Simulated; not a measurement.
The guess for SnSeS was made by a generator: random cell by space group and Wyckoff sites (Cmmm, No. 65). Its size is a rough estimate.

```yaml
crystal:
  lattice:
    - [3.22028, -4.13343, 0.00000]
    - [3.22028, 4.13343, 0.00000]
    - [0.00000, 0.00000, 3.55129]
  atoms:
    - { symbol: Sn, position: [0.00000, 0.00000, 0.50000] }
    - { symbol: Se, position: [0.50000, 0.50000, 0.50000] }
    - { symbol: S, position: [0.00000, 0.00000, 0.00000] }
```

Theory: DFT PBE, scalar-relativistic, plane waves, PAW. Cutoff 420 eV, Gaussian smearing, Γ-centred meshes. Cell and atoms relax first on a coarse mesh and then on a finer one. In between, the cell is made exact in the group found at 0.06 Å. In metals the finer mesh still leaves noise of several meV/atom or more. The steps can't lower the symmetry of their start. No spin polarisation.

A guess keeps its type if space group and coordination stay and the shape of the cell changes little (axis ratios within about 15 %, angles within 6°); the volume may change.

Q: Will the relaxed cell still be of the starting type?

A: It doesn't keep its type. The symmetry goes from Cmmm (No. 65) to P4/mmm (No. 123). The volume per atom shrinks by 14.3 %, from 31.5 to 27.0 Å³. The shortest distance goes from 1.78 Å (Sn–S) to 2.50 Å (Sn–S). Counting neighbours within 15 % of an atom's shortest distance, the start has S 2, Se 8, Sn 2 and the end S 2, Se 4, Sn 6. In detail, at the end Sn has 2 S at 2.50 Å and 4 Se at 2.85 Å; Se is surrounded by 4 Sn at 2.85 Å; S is surrounded by 2 Sn at 2.50 Å.

```xyz
3
Lattice="4.0247 0.0000 0.0000 0.0000 4.0247 0.0000 0.0000 0.0000 5.0024" Properties=species:S:1:pos:R:3 pbc="T T T"
Sn    0.0000    0.0000    2.5012
Se    2.0124    2.0124    2.5012
S     0.0000    0.0000    0.0000
```

The last run used a 12×12×10 mesh (in the run's order of axes) for its 3-atom cell and Gaussian smearing of 0.10 eV. Symmetry constrained the relaxation, so the result can be a saddle point. Another cell of SnSeS relaxed alike, in P3m1 (a Materials Project cell), lies 0.49 eV/atom lower, so this cell isn't the stable form at this level.

Wall time of the runs with 3 atoms in the input, where recorded: PBE single point, 1.9 s; PBE cell relaxation (3 runs), 13 to 36 s each. They ran on one thread of Intel Xeon 6975P-C (Granite Rapids). Launch command: `dft run input.yaml --threads 1 --pin off --max-ram 2560MiB --backend cpu --events-out ev --progress --plain --runs-dir out`. The times give a sense of scale, and aren't a controlled comparison. The hosts were shared with other jobs. The program was a development build.
